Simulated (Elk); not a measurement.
BaTe in Elk: the effect of functional

Crystal: BaTe.

```
Ba Te
1.0
     0.00000    3.41000    3.41000
     3.41000    0.00000    3.41000
     3.41000    3.41000    0.00000
Ba Te
1 1
Cartesian
  0.0000 0.0000 0.0000
  3.4100 3.4100 3.4100
```

Alike in all runs:

| Property | Result |
| --- | --- |
| Program | Elk 11.2.3 (patched build) |
| Task | band structure |
| Potentials or basis | APW+lo |
| rgkmax | 8 |
| k mesh | 7 × 7 × 7 |
| Occupations | fermi-dirac, width 0.05 eV |
| Spin | no spin polarisation |

One run gave: gap on the mesh 2.11 eV. Which functional did it use?
A. LDA
B. PBEsol
C. TB-mBJ

C.

```csv
functional,gap on the mesh (eV)
PBEsol,1.39
LDA,1.36
TB-mBJ,2.11
```

Caveats: spin-orbit coupling is left out, which moves the levels of the heavy elements; some core charge leaks from the spheres; this is a model potential without an energy functional, so only levels have meaning (some runs).

A k mesh can miss the band edges.

Wall time of the runs with 2 atoms in the input: LDA band structure, 8.9 s; PBEsol band structure, 9.2 s; TB-mBJ band structure, 63 s. They ran on 4 threads of Arm Neoverse V2. Launch command: `OMP_NUM_THREADS=4 elk`. This isn't a like-for-like benchmark. The hosts were shared with other jobs, which can slow a run.
